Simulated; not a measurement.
Input and command of a calculation (plane waves; scalar-relativistic PAW potentials unless the input names others):

```yaml
crystal:
  lattice:
    - [-4.9190862085, 2.8400357467, 5.2932332271]
    - [-1.0e-10, -5.6800714933, 5.2932332271]
    - [4.9190862085, 2.8400357466, 5.2932332271]
  atoms:
    - { symbol: Zn, position: [0.3891879263, 0.7195277279, 0.3894591033] }
    - { symbol: Zn, position: [0.7195646297, 0.3891376292, 0.3894729134] }
    - { symbol: Zn, position: [0.0531969942, 0.7197580274, 0.7201216423] }
    - { symbol: Zn, position: [0.0563803253, 0.0563314182, 0.3820348357], spin: 0.143 }
    - { symbol: Zn, position: [0.3891894332, 0.389122157, 0.7198606409] }
    - { symbol: Zn, position: [0.7198376443, 0.7197313199, 0.0534459882] }
    - { symbol: Zn, position: [0.7198487244, 0.0531035521, 0.7200997527] }
    - { symbol: Zn, position: [0.056374607, 0.3816362236, 0.056694796], spin: 0.143 }
    - { symbol: Zn, position: [0.3817523855, 0.056290026, 0.056653421], spin: 0.143 }
    - { symbol: Zn, position: [0.4433143429, 0.4432397457, 0.1108335581] }
    - { symbol: Zn, position: [0.7747329192, 0.1070873997, 0.1074655131] }
    - { symbol: Zn, position: [0.1105778769, 0.4432538754, 0.4436110594] }
    - { symbol: Zn, position: [0.1071823896, 0.7746737842, 0.1074728538] }
    - { symbol: Zn, position: [0.4433314933, 0.1105066977, 0.4436018583] }
    - { symbol: Zn, position: [0.7773781783, 0.4424464404, 0.7776411865] }
    - { symbol: Zn, position: [0.7773745604, 0.7772872473, 0.4428025295] }
    - { symbol: Zn, position: [0.1071962532, 0.1071109499, 0.7750795905] }
    - { symbol: Zn, position: [0.4425479594, 0.7772915975, 0.7776327291] }
    - { symbol: O, position: [0.514616627, 0.8477125629, 0.5148750239] }
    - { symbol: O, position: [0.8477856874, 0.5145347094, 0.514886102] }
    - { symbol: O, position: [0.1796410408, 0.8458288656, 0.846196667] }
    - { symbol: O, position: [0.1805263765, 0.1804548837, 0.5157900383] }
    - { symbol: O, position: [0.5146224331, 0.5145357257, 0.8480481588] }
    - { symbol: O, position: [0.8459027704, 0.8458158473, 0.1798927514] }
    - { symbol: O, position: [0.845910819, 0.1795367905, 0.8461919141] }
    - { symbol: O, position: [0.1805136108, 0.5153869466, 0.1808081919] }
    - { symbol: O, position: [0.5154407949, 0.1804385005, 0.1807969753] }
    - { symbol: O, position: [0.5694535921, 0.5693948621, 0.2366481394] }
    - { symbol: O, position: [0.8925257189, 0.2360141488, 0.2363869609], spin: 0.143 }
    - { symbol: O, position: [0.2363908285, 0.5694063465, 0.5697464852] }
    - { symbol: O, position: [0.2360906157, 0.892512773, 0.2363721262], spin: 0.143 }
    - { symbol: O, position: [0.5694742328, 0.2363082306, 0.5697528432] }
    - { symbol: O, position: [0.9050310386, 0.5665745719, 0.9052817616] }
    - { symbol: O, position: [0.9050278505, 0.904925119, 0.5669355391] }
    - { symbol: O, position: [0.2361130256, 0.2360260612, 0.8928935679], spin: 0.143 }
    - { symbol: O, position: [0.5666969427, 0.9049188642, 0.90526444] }
    - { symbol: H, position: [0.2021152511, 0.2021712272, 0.2027265327], spin: 0.143 }
  host:
    lattice:
      - [3.2793908057, 0.0, 0.0]
      - [-1.6396954028, 2.8400357467, 0.0]
      - [0.0, 0.0, 5.2932332271]
    atoms:
      - { symbol: Zn, position: [0.6666666667, 0.3333333333, 0.5006044108] }
      - { symbol: Zn, position: [0.3333333333, 0.6666666667, 0.0006044108] }
      - { symbol: O, position: [0.6666666667, 0.3333333333, 0.8797055892] }
      - { symbol: O, position: [0.3333333333, 0.6666666667, 0.3797055892] }
basis:
  ecutwfc: 420
  xc_grid: 2
kpoints:
  mp_grid: { grid: [2, 2, 2], shift: [0.5, 0.5, 0.5] }
hamiltonian:
  xc: pbe
  hubbard: { sites: [{ species: Zn, l: f, u_eff: 30.0 }] }
scf:
  occupations: { method: gaussian, width: 0.01 }
  max_iter: 80
output:
  forces: true
  eigenvalues: true
magnetization:
  spin_polarized: true
```

```bash
dft run input.yaml --threads 4 --pin off --max-ram 10240MiB --backend cpu --events-out ev --progress --plain --runs-dir out
```

Task: What will the program do with this input?

Result: The program refuses it, because of a U on a shell that isn't there (hamiltonian.hubbard: not typed → {"sites": [{"species": "Zn", "l": "f", "u_eff": 30.0}]}). Without that key it is accepted.

Abridged log:
```
Error: inconsistent input (hamiltonian.hubbard.sites[].l, hamiltonian.hubbard.sites[].shell): the file of Zn doesn't list 4f, and it can't be added: PBE doesn't bind the shell 4f of the free atom, whose level lies at +1.11 eV. Type an atom or ion with it (hamiltonian.pseudopotentials.projection_atoms), take another file or name another shell
```